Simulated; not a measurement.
## 53Cr nuclear quadrupole resonance in K2Cr2AsHO10

Cell: a Materials Project structure (computed, not necessarily an observed phase).

Space group P3_2 (No. 145); a = 7.8441, c = 14.7455 Å, γ = 120.00°.

```csv
site,Wyckoff,site symmetry,x,y,z
K1,3a,1,0.3540,0.2334,0.6800
K4,3a,1,0.7299,0.0574,0.8522
Cr7,3a,1,0.9132,0.6640,0.7638
Cr10,3a,1,0.3282,0.2380,0.9404
H,3a,1,0.2967,0.6323,0.6439
As,3a,1,0.2293,0.5422,0.8355
O19,3a,1,0.7474,0.5235,0.6900
O22,3a,1,0.8236,0.7575,0.8351
O25,3a,1,0.1008,0.8355,0.7103
O28,3a,1,0.9937,0.5164,0.8314
O31,3a,1,0.3423,0.5804,0.7358
O34,3a,1,0.3799,0.7301,0.9097
O37,3a,1,0.1660,0.3116,0.8814
O40,3a,1,0.1892,0.0410,0.9992
O43,3a,1,0.4564,0.1987,0.8650
O46,3a,1,0.4729,0.4146,0.0085
```

One atom of each set is listed.

Level of theory: DFT, r2SCAN, plane waves and PAW, scalar-relativistic, 500 eV cutoff, Γ-centred 4×4×2 k-points, Fermi–Dirac smearing 0.02 eV.

53Cr: I = 3/2, Q = -150.0 mb (year-2017 value). Static lattice, zero field.

Q: At which frequencies do the 53Cr NQR lines lie?

A: For I = 3/2 there is one line, ν = (|C_Q|/2)(1 + η²/3)^½.

```csv
site,atoms,V_zz (10²¹ V/m²),C_Q (MHz),η,line frequencies (MHz)
Cr7,3,4.91,-17.8,0.23,8.98
Cr10,3,4.98,-18.1,0.24,9.13
```

At this cell the r2SCAN pressure is -5 GPa, so with r2SCAN the cell would shrink if it were relaxed. The entry's cell may itself be off. The largest force is 1.4 eV/Å, so the atoms aren't at the calculated equilibrium and relaxing them would move these values.

The run behind this (48 atoms in its input) took 9.1 min of wall time on one thread of Arm Neoverse V2, with a peak memory of 2.6 GiB. The command was `dft run input.yaml --threads 1 --pin off --max-ram 3072MiB --backend cpu --events-out ev --progress --plain --runs-dir out`. The host was shared, and the program was a development build.
